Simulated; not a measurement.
Runs of the program on MoN2. The structure is monoclinic, space group C2/m (No. 12). Conventional cell: a = 10.729 Å, b = 3.738 Å, c = 4.185 Å, α = 90.00°, β = 112.27°, γ = 90.00°. Mo (site symmetry m) is surrounded by 4 N at 1.84 to 2.01 Å. N (site symmetry m) is surrounded by 2 Mo at 1.84 to 2.01 Å. N (site symmetry m) is surrounded by 3 Mo at 1.97 to 2.16 Å. The cell comes from a database or a generator and needn't be the stable form of this composition.

| level | cutoff (eV) | gap on the mesh (eV) | pressure (GPa) | relaxed volume (Å³/atom) |
| --- | --- | --- | --- | --- |
| BLYP | 420 | none | 0.0 | (b) |
| RPBE | 420 | none | 0.0 | (a) |
| PBEsol | 420 | none | 0.0 | 11.55 |
| r2SCAN | 500 | none | 0.0 | 12.51 |
| revPBE | 420 | none | 0.0 | 13.03 |

Alike in all rows: task relaxation of cell and atoms; potentials or basis built-in PAW; no spin polarisation; cell relaxed; k mesh 8 × 8 × 7; smearing fermi-dirac 0.05 eV.

Task: Fill in the values left out.

Result: (a) 13.18; (b) 13.30.

Caveats: the plane-wave basis is chosen anew once the cell has moved, so the energies of steps on either side of that aren't comparable; the PAW data sets come from PBE, with cores solved anew for the run's functional, which leaves a small shift of forces and pressure.

A k mesh can miss the band edges, and the runs leave out spin-orbit coupling on Mo.

A gap of «none» marks a metal or a gap under the smearing width.

Runs at the PBE level aren't shown here.

Wall times with 6 atoms in the input: RPBE cell relaxation, 46 s; revPBE cell relaxation, 48 s; BLYP cell relaxation, 51 s; r2SCAN cell relaxation, 85 s; PBEsol cell relaxation, 2 min. They ran on 2 threads of AMD EPYC 9R45 (Zen 5). The times give a sense of scale, and aren't a controlled comparison. The hosts were shared with other jobs. The program was a development build.
